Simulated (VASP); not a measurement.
# BaAs2Pd2 (I4/mmm) in VASP: band structure with PBEsol

Aim: the band structure of BaAs2Pd2 with PBEsol.

Everything below comes from runs of VASP 6.6.1. Logs are shortened: lines on timing, memory, paths and dates and some standing lists are left out, and cuts for length are marked.

## 1. Starting point

It takes space group I4/mmm (No. 139, tetragonal). Conventional cell: a = 4.443 Å, b = 4.443 Å, c = 10.415 Å, α = 90.00°, β = 90.00°, γ = 90.00°. Around Ba (site symmetry 4/mmm) lie 10 As at 3.42 to 3.86 Å and 8 Pd at 3.42 Å. As (site symmetry 4mm) has 4 Pd at 2.55 Å and 1 As at 2.70 Å as nearest neighbours. Pd (site symmetry -4m2) has 4 As at 2.55 Å as nearest neighbours.

The cell is a database's computed one.

## 2. Band structure, PBEsol

The input, INCAR:

```
PREC = Accurate
ENCUT = 520
EDIFF = 1E-7
ISMEAR = 0
SIGMA = 0.1
LREAL = F
LASPH = T
NELM = 100
ALGO = Fast
ISIF = 2
LWAVE = F
LCHARG = F
LMAXMIX = 4
GGA = PS
```

The input, KPOINTS:

```
Automatic mesh
0
Gamma
  12 12 12
```

The input, POSCAR:

```
BaAs2Pd2
1.0
   -2.2213090000      2.2213090000      5.2074150000
    2.2213090000     -2.2213090000      5.2074150000
    2.2213090000      2.2213090000     -5.2074150000
Ba As Pd
1 2 2
Direct
    0.0000000000      0.0000000000      0.0000000000
    0.6294904000      0.6294904000      0.0000000000
    0.3705096000      0.3705096000      0.0000000000
    0.2500000000      0.7500000000      0.5000000000
    0.7500000000      0.2500000000      0.5000000000
```

The input, KPOINTS_OPT:

```
path GXYSGZS1NPY1Z,XP
20
line-mode
reciprocal
 0.0000000000  0.0000000000  0.0000000000  G
 0.5000000000 -0.5000000000  0.0000000000  X

 0.5000000000 -0.5000000000  0.0000000000  X
 0.5000000000 -0.5000000000  0.0909795066  Y

 0.5000000000 -0.5000000000  0.0909795066  Y
 0.2954897533 -0.2954897533  0.2954897533  S

 0.2954897533 -0.2954897533  0.2954897533  S
 0.0000000000  0.0000000000  0.0000000000  G

 0.0000000000  0.0000000000  0.0000000000  G
 0.5000000000  0.5000000000 -0.5000000000  Z

 0.5000000000  0.5000000000 -0.5000000000  Z
 0.7045102467  0.2954897533 -0.2954897533  S1

 0.7045102467  0.2954897533 -0.2954897533  S1
 0.5000000000  0.0000000000  0.0000000000  N

 0.5000000000  0.0000000000  0.0000000000  N
 0.7500000000 -0.2500000000 -0.2500000000  P

 0.7500000000 -0.2500000000 -0.2500000000  P
 0.9090204934  0.0909795066 -0.5000000000  Y1

 0.9090204934  0.0909795066 -0.5000000000  Y1
 0.5000000000  0.5000000000 -0.5000000000  Z

 0.5000000000 -0.5000000000  0.0000000000  X
 0.7500000000 -0.2500000000 -0.2500000000  P
```

Potentials or basis: VASP PAW PBE potentials, release 64 (Ba_sv, As, Pd).

Run with:

```bash
$ cat potpaw_PBE.64/Ba_sv/POTCAR potpaw_PBE.64/As/POTCAR potpaw_PBE.64/Pd/POTCAR > POTCAR
$ mpirun -np 1 vasp_std > vasp.out
```

OUTCAR:

```text
PREC = Accurate
   ENCUT = 520
   EDIFF = 1E-7
   ISMEAR = 0
   LREAL = F
   LASPH = T
   NELM = 100
   ISIF = 2
   GGA = PS

 ion  position               nearest neighbor table
   1  0.000  0.000  0.000-   2 3.42   2 3.42   2 3.42   3 3.42   2 3.42   3 3.42   3 3.42   3 3.42
                             4 3.42   4 3.42   5 3.42   5 3.42   5 3.42   4 3.42   4 3.42   5 3.42
   2  0.629  0.629  0.000-   4 2.55   5 2.55   4 2.55   5 2.55   3 2.70   1 3.42   1 3.42   1 3.42
                             1 3.42
   3  0.371  0.371  0.000-   4 2.55   5 2.55   4 2.55   5 2.55   2 2.70   1 3.42   1 3.42   1 3.42
                             1 3.42
   4  0.250  0.750  0.500-   3 2.55   2 2.55   3 2.55   2 2.55   5 3.14   5 3.14   5 3.14   5 3.14
                             1 3.42   1 3.42   1 3.42   1 3.42
   5  0.750  0.250  0.500-   3 2.55   2 2.55   3 2.55   2 2.55   4 3.14   4 3.14   4 3.14   4 3.14
                             1 3.42   1 3.42   1 3.42   1 3.42

  LATTYP: Found a body centered tetragonal cell.
 ALAT       =     4.4426180000
 C/A-ratio  =     2.3443001401

  Lattice vectors:

 A1 = (  -2.2213090000,   2.2213090000,   5.2074150000)
 A2 = (   2.2213090000,  -2.2213090000,   5.2074150000)
 A3 = (   2.2213090000,   2.2213090000,  -5.2074150000)

Analysis of symmetry for initial positions (statically):
=====================================================================
 Subroutine PRICEL returns:
 Original cell was already a primitive cell.

 Routine SETGRP: Setting up the symmetry group for a
 body centered tetragonal supercell.

 Subroutine GETGRP returns: Found 16 space group operations
 (whereof 16 operations were pure point group operations)
 out of a pool of 16 trial point group operations.

The static configuration has the point symmetry D_4h.

Analysis of symmetry for dynamics (positions and initial velocities):
=====================================================================
 Subroutine PRICEL returns:
 Original cell was already a primitive cell.

 Routine SETGRP: Setting up the symmetry group for a
 body centered tetragonal supercell.

 Subroutine GETGRP returns: Found 16 space group operations
 (whereof 16 operations were pure point group operations)
 out of a pool of 16 trial point group operations.

The dynamic configuration has the point symmetry D_4h.

 Subroutine INISYM returns: Found 16 space group operations
 (whereof 16 operations are pure point group operations),
 and found     1 'primitive' translations

----------------------------------------------------------------------------------------

[... 99 lines left out ...]
   LREAL  =      F    real-space projection
   EDIFFG = 0.1E-05   stopping-criterion for IOM
   NSW    =      0    number of steps for IOM
   IBRION =     -1    ionic relax: 0-MD 1-quasi-New 2-CG
   NFREE  =      0    steps in history (QN), initial steepest desc. (CG)
   ISIF   =      2    stress and relaxation
   ISYM   =      2    0-nonsym 1-usesym 2-fastsym
   POTIM  = 0.5000    time-step for ionic-motion
   TEBEG  =    0.0;   TEEND  =   0.0 temperature during run
   PSTRESS=    0.0 pullay stress
   NELECT =      40.0000    total number of electrons
   NUPDOWN=      -1.0000    fix difference up-down
   EMIN   =  10.00;   EMAX   =-10.00  energy-range for DOS
   EFERMI =   0.00;   METHOD = LEGACY
   ISMEAR =     0;   SIGMA  =   0.10  broadening in eV -4-tet -1-fermi 0-gaus
   EFERMI_NEDOS =   21; number of points for ismear=-14 and -15
   IALGO  =     68    algorithm
   IMIX   =      4    mixing-type and parameters
     AMIX     =   0.40;   BMIX     =  1.00
     AMIX_MAG =   1.60;   BMIX_MAG =  1.00
  volume/ion in A,a.u.               =      20.56       138.72
  Fermi-wavevector in a.u.,A,eV,Ry     =   1.195257  2.258709 19.437831  1.428640
  Thomas-Fermi vector in A             =   2.331227
   LORBIT       =      0    0 simple, 1 ext, 2 COOP (PROOUT), +10 PAW based schemes
   GGA     = PS    functional components
   LHFCALC =     F    Hartree Fock is set to
   AEXX    =    0.0000 exact exchange contribution
   IVDW    =     0    specifies the selected vdW correction
   LEPSILON=     F    determine dielectric tensor
   LRPA    =     F    only Hartree local field effects (RPA)
 non-spin polarized calculation
 RMM-DIIS sequential band-by-band and
 Gauss-broadening in eV      SIGMA  =   0.10
  energy-cutoff  :      520.00
  volume of cell :      102.78
 maximum number of plane-waves:      2812
 NGX is ok and might be reduce to    48
   NGX = 23   NGY = 23   NGZ = 23

 number of electron      40.0000002 magnetization

 Free energy of the ion-electron system (eV)
  ---------------------------------------------------
  ext. energy  EPLUGINS =         0.00000000
  ---------------------------------------------------
  free energy    TOTEN  =       -28.13444955 eV

  energy without entropy =      -28.12328724  energy(sigma->0) =      -28.12886840

 E-fermi :   6.3066     XC(G=0): -11.0904

 val. band max:        6.3044729612   @ k =   0.0833   0.0833   0.0833
 cond. band min:       6.3298583697   @ k =   0.1667   0.1667   0.0000
 fundamental gap:      0.0253854086
 Fermi energy:         6.3065669215

 k-point     1 :       0.0000    0.0000    0.0000
  band No.  band energies     occupation
      1     -20.8398      2.00000
      2      -6.3243      2.00000
      3      -6.1256      2.00000
      4      -6.1256      2.00000
      5      -6.1202      2.00000
      6      -4.0181      2.00000
[... 637 lines left out ...]
     23       9.7993      0.00000
     24       9.8217      0.00000

 [... further k-points ...]
[... 5 lines left out ...]
  --------------------------------------------------------------------------------------
  -------------------------------------------------------------------------------------
  Total        0.3745418      0.3745418      0.4530006      0.0000000      0.0000000     -0.0000000
  in kB        5.8386269      5.8386269      7.0616989      0.0000000      0.0000000     -0.0000000
  external PRESSURE =       6.2463176 kB  Pullay stress =       0.0000000 kB

 VOLUME and BASIS-vectors are now :
 -----------------------------------------------------------------------------
  energy-cutoff  :      520.00
  volume of cell :      102.78
      direct lattice vectors                 reciprocal lattice vectors
    -2.221309000  2.221309000  5.207415000     0.000000000  0.225092502  0.096016930
     2.221309000 -2.221309000  5.207415000     0.225092502  0.000000000  0.096016930
     2.221309000  2.221309000 -5.207415000     0.225092502  0.225092502  0.000000000

 POSITION                                       TOTAL-FORCE (eV/Angst)
 -----------------------------------------------------------------------------------
      0.00000      0.00000      0.00000        -0.000000     -0.000000     -0.000000
      0.00000      0.00000      6.55604        -0.000000     -0.000000      0.022887
      0.00000      0.00000      3.85879         0.000000      0.000000     -0.022887
      2.22131     -0.00000      2.60371        -0.000000     -0.000000     -0.000000
     -0.00000      2.22131      2.60371        -0.000000     -0.000000      0.000000
 -----------------------------------------------------------------------------------
    total drift:                                0.000000     -0.000000      0.000000

  FREE ENERGIE OF THE ION-ELECTRON SYSTEM (eV)
  ---------------------------------------------------
  free  energy   TOTEN  =       -28.1344495494 eV

  energy  without entropy=      -28.1232872443  energy(sigma->0) =      -28.12886840
```

OSZICAR:

```text
N       E                     dE             d eps       ncg     rms          rms(c)
DAV:   1     0.240644835903E+03    0.24064E+03   -0.19028E+04  7824   0.153E+03
DAV:   2    -0.157232631610E+02   -0.25637E+03   -0.25127E+03  9592   0.295E+02
DAV:   3    -0.287118785170E+02   -0.12989E+02   -0.12844E+02 10624   0.650E+01
[... 27 lines left out ...]
       N       E                     dE             ncg
DAV:   1     0.977126062663E+05   -0.50963E+05     2736
DAV:   2     0.834508292097E+05   -0.14262E+05     3352
DAV:   3     0.828071455139E+05   -0.64368E+03     3752
DAV:   4     0.827964286787E+05   -0.10717E+02     3784
DAV:   5     0.827962107166E+05   -0.21796E+00     3896
DAV:   6     0.827962078870E+05   -0.28295E-02     3768
DAV:   7     0.827962078486E+05   -0.38413E-04     3896
DAV:   8     0.827962078473E+05   -0.12975E-05     2528
DAV:   9     0.827962078473E+05   -0.48327E-07     2640
```

Run time: 22 min. Hardware: 1 thread of Intel Xeon Platinum 8488C (Sapphire Rapids), shared host; peak memory 0.82 GiB.

What came out:

```yaml
Free_energy: -28.1344 eV
Pressure: 0.6 GPa
Largest_force: 0.023 eV/Å
Band_gap_along_the_path: none (metal or under the smearing width)
```

Forces on the atoms (eV/Å):
```
Ba   0.000  0.000  0.000
As   0.000  0.000  0.023
As   0.000  0.000 -0.023
Pd   0.000  0.000  0.000
Pd   0.000  0.000  0.000
```

Stress tensor (GPa, compression positive):
```
0.58 0.00 0.00
0.00 0.58 0.00
0.00 0.00 0.71
```

Levels at the corners of the path, in eV from the Fermi level:
```csv
point,band 18,band 19,band 20,band 21,band 22,band 23
Γ,-1.60,-1.35,0.44,0.78,0.78,2.67
X,-1.37,-1.07,-1.00,-0.91,0.68,4.27
X,-1.37,-1.07,-1.00,-0.91,0.68,4.27
Y,-1.16,-0.98,-0.97,-0.92,0.85,4.28
Y,-1.16,-0.98,-0.97,-0.92,0.85,4.28
S,-0.80,-0.45,-0.29,1.42,2.07,2.65
S,-0.80,-0.45,-0.29,1.42,2.07,2.65
Γ,-1.60,-1.35,0.44,0.78,0.78,2.67
Γ,-1.60,-1.35,0.44,0.78,0.78,2.67
Z,-1.22,0.14,0.58,1.06,2.24,2.24
Z,-1.22,0.14,0.58,1.06,2.24,2.24
S1,-0.80,-0.45,-0.29,1.42,2.07,2.65
S1,-0.80,-0.45,-0.29,1.42,2.07,2.65
N,-1.87,-0.48,0.59,1.00,1.23,2.44
N,-1.87,-0.48,0.59,1.00,1.23,2.44
P,-1.22,-1.22,-0.94,-0.94,0.37,5.04
P,-1.22,-1.22,-0.94,-0.94,0.37,5.04
Y1,-1.16,-0.98,-0.97,-0.92,0.85,4.28
Y1,-1.16,-0.98,-0.97,-0.92,0.85,4.28
Z,-1.22,0.14,0.58,1.06,2.24,2.24
X,-1.37,-1.07,-1.00,-0.91,0.68,4.27
P,-1.22,-1.22,-0.94,-0.94,0.37,5.04
```

Caveat: the PAW data sets were made with another functional, which shifts forces and pressure a little; spin-orbit coupling is left out, which moves the levels of the heavy elements.
